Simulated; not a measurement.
**BeTe: from supercell energies to defect levels (Co on the Be site)**

Computed with DFT PBEsol, scalar-relativistic, plane waves, PAW. Run with 420 eV cutoff, 2×2×2 k-mesh, shifted by half a step, Gaussian smearing of 0.01 eV, collinear spin.

Host crystal, relaxed:

```xyz
2
Lattice="0.0000 2.8030 2.8030 2.8030 0.0000 2.8030 2.8030 2.8030 0.0000" Properties=species:S:1:pos:R:3 pbc="T T T"
Be    0.0000    0.0000    0.0000
Te    4.2044    4.2044    4.2044
```

The Co on the Be site was set at (0.000, 0.000, 0.000) of the host cell, in a supercell of 32 sites (705 Å³), relaxed at fixed cell in each charge q. The host's Kohn–Sham gap is 1.84 eV and its static dielectric constant 8.6 (mean). For each charge: the supercell's free energy over the neutral one with q electrons exchanged at the valence band top, F(q) − F(0) + qE_v; the image-charge term; and the term that aligns the potential far from the defect with the host's.

Spin-orbit coupling is left out, which matters for the bands and energies of heavy elements.

```tsv
q	F(q) − F(0) + qE_v (eV)	image charge (eV)	alignment (eV)
+1	0.010	0.273	0.147
0	0.000	0.000	0.000
-1	1.172	0.273	-0.285
```

Task: Add the terms and find the levels between neighbouring charges, ε(q/q′) = [A(q′) − A(q)]/(q − q′), with and without the two corrections.

Result: A(q): 0.430 eV for +1, 0.000 eV for 0, 1.160 eV for -1.
| level | corrected (eV over E_v) | uncorrected (eV) |
| --- | --- | --- |
| (+1/0) | -0.43 | -0.01 |
| (0/-1) | 1.16 | 1.17 |

As a check, a point charge in a simple cubic cell of this volume has q²αe²/(2εL) = 0.268 q² eV (e² = 14.40 eV Å, α = 2.837, L = 8.90 Å); the shape of the real cell can change it somewhat. The term grows as q², so it pushes donor levels down and acceptor levels up. The program doubts the alignment for q = +1, -1, so levels beside it are uncertain by about that term.

Task: Which of these charges is lowest with the Fermi level at the valence band top, at mid-gap and at the conduction band bottom?

Result: The line A(q) + qE_F that lies lowest gives the charge: 0 at E_F = 0.00 eV, 0 at E_F = 0.92 eV, -1 at E_F = 1.84 eV. (+1/0) falls outside this Kohn–Sham gap, so the change of charge isn't reached within it; the real gap is usually wider and may hold a localised level, while a level that comes from a carrier in the host's bands only marks the band edge and moves with it. In charge +1, -1 the cell has partly filled levels, from a carrier spread over the host's bands, a defect level that the small cell broadens into a band, or a degenerate defect level that the symmetric start can't split, so the levels beside it are doubtful. In charge +1 the extra carrier may sit in the host's bands, sampled away from their edge; a term of -0.43 eV would put the level beside it at that edge (it also undoes corrections that don't apply to a spread carrier) and isn't included above. Charges beyond those computed could lie lower near the band edges.

Task: The neutral defect forms at 1.68 eV with atoms taken from and returned to the elements. What are the formation energies at those three Fermi levels, and what share of sites would hold the defect at 1200 K with E_F at mid-gap, if the host still stood at that temperature?

Result: E_f = E_f(0) + A(q) + qE_F = 1.68, 1.68, 1.00 eV. In the dilute limit the share is exp(−E_f/k_BT) = exp(−1.681/0.1034) = 8.7×10⁻⁸, leaving out degeneracy and vibrational entropy. Both elements stand at their elemental potentials, a limit that the host or competing compounds often put out of reach. The small cell and the narrow Kohn–Sham gap leave errors of tenths of an eV or more, which change the share by orders of magnitude.

Cost: 7 of the runs behind this (inputs of 2 to 32 atoms) needed 3.1 s to 2.5 min of wall time each (median 40 s), on 1 to 4 threads of Arm Neoverse V1 (where recorded). For example: PBEsol single point, 16 s on 4 threads; PBEsol relaxation (3 runs), 2.2 to 2.5 min each on 4 threads. Launch command of the longest: `dft run input.yaml --threads 4 --pin off --max-ram 6144MiB --backend cpu --events-out ev --progress --plain --runs-dir out`. This isn't a like-for-like benchmark. Some machines were shared, and the program was a development build.
